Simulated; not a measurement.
**Ta2O5 — electric field gradients**

The cell is a computed structure from the Materials Project (it need not be an observed phase), atoms as given.

Space group Cm (No. 8); a = 12.6606, b = 6.9987, c = 7.1618 Å, β = 121.89°.

```
site  Wyckoff  site symmetry       x       y       z
 Ta1       4b              1  0.5142  0.7361  0.9848
 Ta2       2a              m  0.7882  0.0000  0.0252
 Ta4       2a              m  0.7406  0.0000  0.4723
 Ta5       2a              m  0.3082  0.0000  0.5718
 Ta6       2a              m  0.2440  0.0000  0.9785
  O7       2a              m  0.9620  0.0000  0.0796
  O8       2a              m  0.8324  0.0000  0.3215
  O9       4b              1  0.3627  0.7309  0.6499
 O10       4b              1  0.6634  0.7917  0.9648
 O11       4b              1  0.3644  0.7993  0.0305
 O12       2a              m  0.7143  0.0000  0.7063
 O13       4b              1  0.6236  0.8049  0.2885
 O14       2a              m  0.4722  0.0000  0.8634
 O15       2a              m  0.2792  0.0000  0.2851
 O20       2a              m  0.1931  0.0000  0.6584
 O21       2a              m  0.0594  0.0000  0.8802
```

One atom of each set is listed; the run and its k-mesh use a cell of 21 atoms with edges of 7.23, 7.23, 7.16 Å.

Level of theory: DFT, r2SCAN, plane waves and PAW (field gradients read without the response of the frozen cores, which leaves them typically 4 to 6 % off), scalar-relativistic, 500 eV cutoff, Γ-centred 4×4×4 k-points, Fermi–Dirac smearing 0.02 eV.

C_Q = eQV_zz/h, which is 24.18 MHz for Q = 1 b and V_zz = 10²¹ V/m²; η = (V_xx − V_yy)/V_zz.

¹⁸¹Ta: I = 7/2, Q = 3170 mb; ¹⁷O: I = 5/2, Q = -25.58 mb. Nuclear quadrupole moments: year-2017 set (Pyykkö).

Q: What field gradients does the calculation give at each kind of site?

A: 

```tsv
site	atoms	first shell	V_xx, V_yy, V_zz (10²¹ V/m²)	η	C_Q (MHz)
Ta1	2	7 O at 1.92–2.14 Å	-1.13, -11.88, 13.00	0.83	997
Ta2	1	7 O at 1.89–2.30 Å	5.21, 36.1, -41.3	0.75	-3169
Ta4	1	6 O at 1.87–2.13 Å	11.99, 21.4, -33.4	0.28	-2561
Ta5	1	5 O at 1.86–2.02 Å	-5.73, -32.1, 37.8	0.70	2899
Ta6	1	7 O at 1.96–2.26 Å	3.12, 13.95, -17.07	0.63	-1309
O7	1	3 Ta at 2.02–2.03 Å	-0.64, -1.35, 2.00	0.36	-1.24
O8	1	2 Ta at 1.89–1.96 Å, angle 135°	0.15, 0.51, -0.65	0.55	0.405
O9	2	3 Ta at 1.98–2.14 Å	1.54, 2.82, -4.36	0.29	2.70
O10	2	3 Ta at 2.01–2.26 Å	0.32, 3.73, -4.05	0.84	2.51
O11	2	3 Ta at 1.96–2.30 Å; also 1 Ta at 3.29 Å	-0.28, -2.98, 3.26	0.83	-2.02
O12	1	2 Ta at 1.87–1.96 Å, angle 147°	-0.76, -0.77, 1.53	0.01	-0.949
O13	2	2 Ta at 1.92–1.93 Å, angle 141°; also 1 Ta at 3.02 Å	0.92, 2.36, -3.28	0.44	2.03
O14	1	3 Ta at 1.99–2.02 Å	2.26, 3.33, -5.59	0.19	3.46
O15	1	2 Ta at 1.89–2.00 Å, angle 179°	-1.65, -1.78, 3.43	0.04	-2.12
O20	1	2 Ta at 1.86–2.03 Å, angle 123°	-1.28, -2.25, 3.54	0.27	-2.19
O21	1	3 Ta at 2.02–2.05 Å	0.28, 1.65, -1.93	0.71	1.20
```

At O9 and O14 V_zz stands upright on the plane through its three neighbours (within 9°) in each case. At O15 V_zz points along the line of its two bonds (within 4°). At O20 V_zz runs parallel to the line that joins its two neighbours (within 11°).

Without spin–orbit coupling the gradients at and beside Ta can be off by some per cent, at some sites by more.

Run time: the run behind this (21 atoms in its input) took 2.8 min of wall time on one thread of Intel Xeon Platinum 8259CL (Skylake/Cascade Lake), with a peak memory of 1.4 GiB. The command was `dft run input.yaml --threads 1 --pin off --max-ram 3072MiB --backend cpu --events-out ev --progress --plain --runs-dir out`. The host was shared, and the program was a development build.
